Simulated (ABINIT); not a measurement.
# AlAs (F-43m) in ABINIT: settings compared

The runs below take AlAs through single point, relaxation of cell and atoms, with PBEsol, PBE.

All numbers are computed with ABINIT 10.8.3 (patched build); they aren't measurements. Logs are shortened: lines on timing, memory, paths and dates and some standing lists are left out, and cuts for length are marked. The log counts tension as positive stress, the text compression.

## (1) The crystal as given

The structure is cubic, space group F-43m (No. 216). Conventional cell: a = 5.661 Å, b = 5.661 Å, c = 5.661 Å, α = 90.00°, β = 90.00°, γ = 90.00°. Around As (site symmetry -43m) lie 4 Al at 2.45 Å. Al (site symmetry -43m) is surrounded by 4 As at 2.45 Å.

## (2) Single point, PBEsol

Input file run.abi:

```
pp_dirpath "./"
pseudos "As.upf, Al.upf"

acell 7.5641769609 7.5641769609 7.5641769609
rprim
     0.0000000000     0.7071067812     0.7071067812
     0.7071067812     0.0000000000     0.7071067812
     0.7071067812     0.7071067812     0.0000000000
ntypat 2
znucl 33 13
natom 2
typat 1 2
xred
     0.7500000000     0.7500000000     0.7500000000
     0.0000000000     0.0000000000     0.0000000000

ecut 38.0

kptopt 1
ngkpt 6 6 6
nshiftk 1
shiftk 0.0 0.0 0.0

ixc -116133

nband 13
occopt 3
tsmear 0.00183747

nstep 100
tolvrs 1.0e-10

iomode 3
prtwf 0
prteig 0
prtebands 0
prtden 1
prtvha 1
prtvclmb 1
prtpot 1
prtelf 1
```

Potentials or basis: PseudoDojo NC SR PBEsol v0.4.1 standard.

The run is started by

```
$ abinit run.abi > log 2>&1
```

run.abo:

```text
.Version 10.8.3 of ABINIT
 Symmetries : space group F-4 3 m (#216); Bravais cF (face-center cubic)
================================================================================
 Values of the parameters that define the memory need of the present run
     intxc =       0    ionmov =       0      iscf =       7    lmnmax =       6
     lnmax =       6     mgfft =      45  mpssoang =       3    mqgrid =    3001
     natom =       2  nloc_mem =       1    nspden =       1   nspinor =       1
    nsppol =       1      nsym =      24    n1xccc =    2501    ntypat =       2
    occopt =       3   xclevel =       2
       mpw =        3455          nfft =       91125          nkpt =          16
================================================================================
================================================================================

--------------------------------------------------------------------------------
------------- Echo of variables that govern the present computation ------------
--------------------------------------------------------------------------------
 -outvars: echo values of preprocessed input variables --------
            acell      7.5641769609E+00  7.5641769609E+00  7.5641769609E+00 Bohr
              amu      7.49215900E+01  2.69815390E+01
             ecut      3.80000000E+01 Hartree
              ixc     -116133
         kptrlatt        6    0    0      0    6    0      0    0    6
          kptrlen      4.53850618E+01
            natom           2
            nband          13
            ngfft          45      45      45
             nkpt          16
            nstep         100
             nsym          24
           ntypat           2
           occopt           3
        prtebands           0
           prteig           0
           prtelf           1
           prtpot           1
         prtvclmb           1
           prtvha           1
            prtwf           0
            rprim      0.0000000000E+00  7.0710678120E-01  7.0710678120E-01
                       7.0710678120E-01  0.0000000000E+00  7.0710678120E-01
                       7.0710678120E-01  7.0710678120E-01  0.0000000000E+00
          spgroup         216
           tolvrs      1.00000000E-10
           tsmear      1.83747000E-03 Hartree
            typat      1  2
           xangst      4.2455999972E+00  4.2455999972E+00  4.2455999972E+00
                       0.0000000000E+00  0.0000000000E+00  0.0000000000E+00
            xcart      8.0230212349E+00  8.0230212349E+00  8.0230212349E+00
                       0.0000000000E+00  0.0000000000E+00  0.0000000000E+00
             xred      7.5000000000E-01  7.5000000000E-01  7.5000000000E-01
                       0.0000000000E+00  0.0000000000E+00  0.0000000000E+00
            znucl       33.00000   13.00000

================================================================================

 chkinp: Checking input parameters for consistency.

================================================================================
== DATASET  1 ==================================================================

--- !DatasetInfo
iteration_state: {dtset: 1, }
dimensions: {natom: 2, nkpt: 16, mband: 13, nsppol: 1, nspinor: 1, nspden: 1, mpw: 3455, }
cutoff_energies: {ecut:  38.0, pawecutdg:  -1.0, }
electrons: {nelect:   1.80000000E+01, charge:   0.00000000E+00, occopt:   3.00000000E+00, tsmear:   1.83747000E-03, }
meta: {optdriver: 0, ionmov: 0, optcell: 0, iscf: 7, paral_kgb: 0, }
...

 Real(R)+Recip(G) space primitive vectors, cartesian coordinates (Bohr,Bohr^-1):
 R(1)=  0.0000000  5.3486808  5.3486808  G(1)= -0.0934810  0.0934810  0.0934810
 R(2)=  5.3486808  0.0000000  5.3486808  G(2)=  0.0934810 -0.0934810  0.0934810
 R(3)=  5.3486808  5.3486808  0.0000000  G(3)=  0.0934810  0.0934810 -0.0934810
 Unit cell volume ucvol=  3.0603426E+02 bohr^3
 Angles (23,13,12)=  6.00000000E+01  6.00000000E+01  6.00000000E+01 degrees

 getcut: wavevector=  0.0000  0.0000  0.0000  ngfft=  45  45  45
         ecut(hartree)=     38.000   => boxcut(ratio)=   2.09621

--- Pseudopotential description ------------------------------------------------
- pspini: atom type   1  psp file is ./As.upf
12 -116133 2 -1 1342                          pspcod,pspxc,lmax,lloc,mmax
     nproj     2     2     2

- pspini: atom type   2  psp file is ./Al.upf
12 -116133 2 -1 1876                          pspcod,pspxc,lmax,lloc,mmax
     nproj     2     2     2

   5.30579635E+02                                ecore*ucvol(ha*bohr**3)
--------------------------------------------------------------------------------

================================================================================

--- !BeginCycle
iteration_state: {dtset: 1, }
solver: {iscf: 7, nstep: 100, nline: 4, wfoptalg: 0, }
tolerances: {tolvrs: 1.00E-10, }
...

     iter   Etot(hartree)      deltaE(h)  residm     vres2
 ETOT  1  -106.75560749725    -1.068E+02 1.660E+00 1.079E+02
 ETOT  2  -108.23739982441    -1.482E+00 2.318E-02 3.304E+02
 ETOT  3  -108.27261092280    -3.521E-02 6.319E-03 8.077E+01
 ETOT  4  -108.28419848444    -1.159E-02 8.934E-04 8.326E-02
 ETOT  5  -108.28420749945    -9.015E-06 2.707E-04 2.839E-02
 ETOT  6  -108.28421104611    -3.547E-06 6.105E-05 2.870E-03
 ETOT  7  -108.28421133929    -2.932E-07 4.404E-05 4.980E-04
 ETOT  8  -108.28421140822    -6.893E-08 2.216E-05 9.998E-07
 ETOT  9  -108.28421140835    -1.262E-10 1.642E-05 1.674E-08
 ETOT 10  -108.28421140835    -5.315E-12 7.553E-06 6.634E-11

 At SCF step   10       vres2   =  6.63E-11 < tolvrs=  1.00E-10 =>converged.

 Compute ELF
--------------------------------------------------------------------------------

 Compute kinetic energy density

 Compute gradient of the electron density
 Electron Localization Function (ELF) [min:0;max:1]
)     Maximum=    9.1408E-01  at reduced coord.    0.8889    0.8889    0.9111
)     Minimum=    2.1244E-07  at reduced coord.    0.7556    0.7556    0.7333
   Integrated=    1.1274E+02

--------------------------------------------------------------------------------
 End of ELF section

 Cartesian components of stress tensor (hartree/bohr^3)
  sigma(1 1)=  1.04307180E-05  sigma(3 2)=  0.00000000E+00
  sigma(2 2)=  1.04307180E-05  sigma(3 1)=  0.00000000E+00
  sigma(3 3)=  1.04307180E-05  sigma(2 1)=  0.00000000E+00

--- !ResultsGS
iteration_state: {dtset: 1, }
comment   : Summary of ground state results
lattice_vectors:
- [  0.0000000,   5.3486808,   5.3486808, ]
- [  5.3486808,   0.0000000,   5.3486808, ]
- [  5.3486808,   5.3486808,   0.0000000, ]
lattice_lengths: [   7.56418,    7.56418,    7.56418, ]
lattice_angles: [ 60.000,  60.000,  60.000, ] # degrees, (23, 13, 12)
lattice_volume:   3.0603426E+02
convergence: {deltae: -5.315E-12, res2:  6.634E-11, residm:  7.553E-06, diffor: null, }
etotal    :  -1.08284211E+02
entropy   :   0.00000000E+00
fermie    :   1.63565682E-01
cartesian_stress_tensor: # hartree/bohr^3
- [  1.04307180E-05,   0.00000000E+00,   0.00000000E+00, ]
- [  0.00000000E+00,   1.04307180E-05,   0.00000000E+00, ]
- [  0.00000000E+00,   0.00000000E+00,   1.04307180E-05, ]
pressure_GPa:  -3.0688E-01
xred      :
- [  7.5000E-01,   7.5000E-01,   7.5000E-01, As]
- [  0.0000E+00,   0.0000E+00,   0.0000E+00, Al]
cartesian_forces: # hartree/bohr
- [ -3.93298675E-31,  -3.93298675E-31,   1.17989602E-30, ]
- [  3.93298675E-31,   3.93298675E-31,  -1.17989602E-30, ]
force_length_stats: {min:   1.30442414E-30, max:   1.30442414E-30, mean:   1.30442414E-30, }
...

 Integrated electronic density in atomic spheres:
 ------------------------------------------------
 Atom  Sphere_radius  Integrated_density
    1        2.00000         12.43010056
    2        2.00000          0.89275718
================================================================================

 ----iterations are completed or convergence reached----

 Mean square residual over all n,k,spin=   44.283E-09; max=  75.531E-07
 reduced coordinates (array xred) for    2 atoms
       0.750000000000      0.750000000000      0.750000000000
       0.000000000000      0.000000000000      0.000000000000
 rms dE/dt=  5.9500E-30; max dE/dt=  8.4145E-30; dE/dt below (all hartree)
    1       0.000000000000      0.000000000000      0.000000000000
    2       0.000000000000      0.000000000000     -0.000000000000

 cartesian coordinates (angstrom) at end:
    1      4.24559999720579     4.24559999720579     4.24559999720579
    2      0.00000000000000     0.00000000000000     0.00000000000000

 cartesian forces (hartree/bohr) at end:
    1     -0.00000000000000    -0.00000000000000     0.00000000000000
    2      0.00000000000000     0.00000000000000    -0.00000000000000
 frms,max,avg= 7.5310963E-31 1.1798960E-30   0.000E+00  0.000E+00  0.000E+00 h/b

 cartesian forces (eV/Angstrom) at end:
    1     -0.00000000000000    -0.00000000000000     0.00000000000000
    2      0.00000000000000     0.00000000000000    -0.00000000000000
 frms,max,avg= 3.8726454E-29 6.0672693E-29   0.000E+00  0.000E+00  0.000E+00 e/A
 length scales=  7.564176960900  7.564176960900  7.564176960900 bohr
              =  4.002790064230  4.002790064230  4.002790064230 angstroms
 Fermi (or HOMO) energy (hartree) =   0.16357   Average Vxc (hartree)=  -0.34763
 Eigenvalues (hartree) for nkpt=  16  k points:
 kpt#   1, nband= 13, wtk=  0.00463, kpt=  0.0000  0.0000  0.0000 (reduced coord)
  -1.12746   -1.12746   -1.12746   -1.12702   -1.12702   -0.29790    0.13925    0.13925
   0.13925    0.21088    0.29598    0.29598    0.29598
      occupation numbers for kpt#   1
   2.00000    2.00000    2.00000    2.00000    2.00000    2.00000    2.00000    2.00000
   2.00000    0.00000    0.00000    0.00000    0.00000
 prteigrs : prtvol=0 or 1, do not print more k-points.

--- !EnergyTerms
iteration_state     : {dtset: 1, }
comment             : Components of total free energy in Hartree
kinetic             :  7.69449794104787E+01
hartree             :  3.74318474962945E+01
xc                  : -2.45974496614533E+01
Ewald energy        : -5.35193630206921E+01
psp_core            :  1.73372628473789E+00
local_psp           : -9.45423865463478E+01
non_local_psp       : -5.17355653686699E+01
internal            : -1.08284211405652E+02
'-kT*entropy'       : -2.70126284593344E-09
total_energy        : -1.08284211408353E+02
total_energy_eV     : -2.94656350097416E+03
band_energy         : -1.15355571866814E+01
...

 Cartesian components of stress tensor (hartree/bohr^3)
  sigma(1 1)=  1.04307180E-05  sigma(3 2)=  0.00000000E+00
  sigma(2 2)=  1.04307180E-05  sigma(3 1)=  0.00000000E+00
  sigma(3 3)=  1.04307180E-05  sigma(2 1)=  0.00000000E+00

-Cartesian components of stress tensor (GPa)         [Pressure= -3.0688E-01 GPa]
- sigma(1 1)=  3.06882318E-01  sigma(3 2)=  0.00000000E+00
- sigma(2 2)=  3.06882318E-01  sigma(3 1)=  0.00000000E+00
- sigma(3 3)=  3.06882318E-01  sigma(2 1)=  0.00000000E+00

== END DATASET(S) ==============================================================
================================================================================

 -outvars: echo values of variables after computation  --------
            acell      7.5641769609E+00  7.5641769609E+00  7.5641769609E+00 Bohr
           etotal     -1.0828421141E+02
            fcart     -3.9329867496E-31 -3.9329867496E-31  1.1798960249E-30
                       3.9329867496E-31  3.9329867496E-31 -1.1798960249E-30
            rprim      0.0000000000E+00  7.0710678120E-01  7.0710678120E-01
                       7.0710678120E-01  0.0000000000E+00  7.0710678120E-01
                       7.0710678120E-01  7.0710678120E-01  0.0000000000E+00
           strten      1.0430717991E-05  1.0430717991E-05  1.0430717991E-05
                       0.0000000000E+00  0.0000000000E+00  0.0000000000E+00
           xangst      4.2455999972E+00  4.2455999972E+00  4.2455999972E+00
                       0.0000000000E+00  0.0000000000E+00  0.0000000000E+00
             xred      7.5000000000E-01  7.5000000000E-01  7.5000000000E-01
                       0.0000000000E+00  0.0000000000E+00  0.0000000000E+00
 Calculation completed.
```

Run time: 27 s. Hardware: 1 thread of Arm Neoverse V1, shared host; peak memory 0.09 GiB.

Results:

```yaml
Free_energy: -2946.5635 eV
Pressure: -0.3 GPa
Band_gap_on_the_k_mesh: 1.32 eV, indirect (least direct gap 1.95 eV)
Valence_electrons_inside_the_program's_atomic_spheres: As 12.43; Al 0.89
```

Levels at points of the mesh, in eV from the valence-band top:
```tsv
k point	band 6	band 7	band 8	band 9	band 10	band 11	band 12	band 13
(0.00, 0.00, 0.00)	-11.90	0.00	0.00	0.00	1.95	4.26	4.26	4.26
(0.50, 0.00, 0.00)	-10.47	-5.60	-0.83	-0.83	2.07	4.64	4.64	7.59
(0.50, 0.50, 0.00)	-9.93	-5.44	-2.19	-2.19	1.32	2.23	10.26	10.26
```

A k mesh can miss the band edges. Expect the measured gap to be larger: semilocal functionals such as PBEsol lack the derivative discontinuity.

## (3) Relaxation of cell and atoms, PBEsol

Input file run.abi:

```
# Pseudopotentials
pp_dirpath "./"
pseudos "As.upf, Al.upf"

# Structure
acell 3*1.0
rprim
     0.0000000000     5.3486808231     5.3486808231
     5.3486808231     0.0000000000     5.3486808231
     5.3486808231     5.3486808231     0.0000000000
ntypat 2
znucl 33 13
natom 2
typat 1 2
chkprim 0
chksymtnons 0
tolsym 1.0e-6
xred
            3/4            3/4            3/4
            0.0            0.0            0.0

# Plane-wave basis
ecut 42.0
ecutsm 0.5

# k points
kptopt 1
ngkpt 6 6 6
nshiftk 1
shiftk 0.0 0.0 0.0

# Exchange and correlation
ixc -116133

# Bands and occupations
nband 13
occopt 3
tsmear 0.05 eV

# SCF cycle
nstep 80
tolvrs 1.0e-12

# Output
iomode 3
prteig 0
prtebands 0
prtwf 0
prtden 0

# Relaxation
ionmov 2
optcell 2
ntime 50
tolmxf 2.0e-5
dilatmx 1.08
```

Potentials or basis: PseudoDojo NC SR PBEsol v0.4.1 standard.

The run is started by

```
$ abinit run.abi > log 2>&1
```

It took 99 s on 1 thread of Arm Neoverse V1, shared host; peak memory 0.11 GiB.

The run converged. Its results:

| Property | Result |
| --- | --- |
| Free energy | -2946.5739 eV |
| Relaxed volume | 22.84 Å³/atom |
| Relaxed cell | a = 4.013 Å, b = 4.013 Å, c = 4.013 Å, α = 60.00°, β = 60.00°, γ = 60.00° |
| Space group after relaxing (to 0.05 Å) | F-43m (No. 216) |
| Energy gained by relaxing | 0.3 meV/atom |
| Ionic steps | 3 |
| Pressure after relaxing | 0.0 GPa |
| Band gap on the k mesh | 1.33 eV, indirect (least direct gap 1.89 eV) |

Step by step:
| step | energy change (eV) | largest force (eV/Å) | pressure (GPa) | volume (Å³) |
| --- | --- | --- | --- | --- |
| 1 | 0.0000 | 0.0000 | 0.54 | 45.35 |
| 2 | -0.0002 | 0.0000 | 0.42 | 45.42 |
| 3 | -0.0006 | 0.0000 | 0.00 | 45.68 |

Final structure:
```cif
data_structure
_symmetry_space_group_name_H-M 'P 1'
_symmetry_Int_Tables_number 1
_cell_length_a 4.0126
_cell_length_b 4.0126
_cell_length_c 4.0126
_cell_angle_alpha 60.000
_cell_angle_beta 60.000
_cell_angle_gamma 60.000
_cell_volume 45.68
loop_
_atom_site_label
_atom_site_type_symbol
_atom_site_fract_x
_atom_site_fract_y
_atom_site_fract_z
_atom_site_occupancy
As1 As 0.75000 0.75000 0.75000 1
Al1 Al 0.00000 0.00000 0.00000 1
```

[end of part 1 of 2]
